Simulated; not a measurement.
**Voltage and energy density of LiWS2**

All numbers below come from DFT PBE+D3(BJ), scalar-relativistic, plane waves, PAW.

Plane waves to 420 eV, a k mesh through Γ of 12×12×2 on the computed 6-atom cell and Gaussian smearing (0.02 eV); no spin polarisation for the host; each changed cell takes a mesh and smearing chosen by its own gap and starts from the host's moments or customary ones, or runs without spin. Cells and atoms are relaxed to the nearest stationary point that keeps the symmetry of their start (forces under 0.02 to 0.04 eV/Å, stress under 0.1 to 0.2 GPa); energies are at zero smearing, without zero-point or thermal terms.

Relaxed WS$_{2}$, the empty host:

```
CELL_PARAMETERS angstrom
3.15379 0.00000 0.00000
-1.57689 2.73126 0.00000
0.00000 0.00000 12.14476
ATOMIC_POSITIONS crystal
W 0.33333 0.66667 0.25000
W 0.66667 0.33333 0.75000
S 0.33333 0.66667 0.62032
S 0.66667 0.33333 0.12032
S 0.33333 0.66667 0.87968
S 0.66667 0.33333 0.37968
```

With Li put in and relaxed:

```
W S Li
1.0
     3.13494    0.00000    0.00000
    -1.56747    2.71494    0.00000
     0.00000    0.00000   13.73985
W S Li
2 4 2
Direct
  0.33333 0.66667 0.25000
  0.66667 0.33333 0.75000
  0.33333 0.66667 0.62928
  0.66667 0.33333 0.12928
  0.33333 0.66667 0.87072
  0.66667 0.33333 0.37072
  0.00000 0.00000 0.00000
  0.00000 0.00000 0.50000
```

The cell Li2W2S4 (116.9 Å³, 509.8 g/mol) and the cell W2S4 (104.6 Å³) differ by 2 Li. Moving those ions from the filled cell into Li metal costs E(emptied) + 2 E(Li) − E(filled) = 0.797 eV.

Task: Work out the mean voltage, the capacity and the energy density of the active material.

Result: Each Li carries 1 electron, so V = 0.797 eV / (2 × 1 e) = 0.40 V against Li/Li⁺; entropy and pV terms between solids usually shift this by less than 0.1 V. With F/3.6 = 26,801 mAh/mol the capacity per mass of the filled compound is 26,801 × 2 / 509.8 = 105 mAh/g, and per volume 26,801 × 2 / (0.6022 × 116.94) = 761 mAh/cm³. Times the voltage: 42 Wh/kg and 303 Wh/L against Li metal; that mass already holds the cycled Li, while the volume of the plated metal, any excess of it and all inactive parts aren't counted. The cell shrinks by 10.5 % on emptying. These are ideal figures for a topotactic reaction: kinetics, other orderings and break-up into other phases aren't tested.

Spin-orbit coupling is left out.

Cost: 3 runs of about 4.5 core-minutes in all, on Intel Xeon Platinum 8581C (Emerald Rapids) (shared hosts).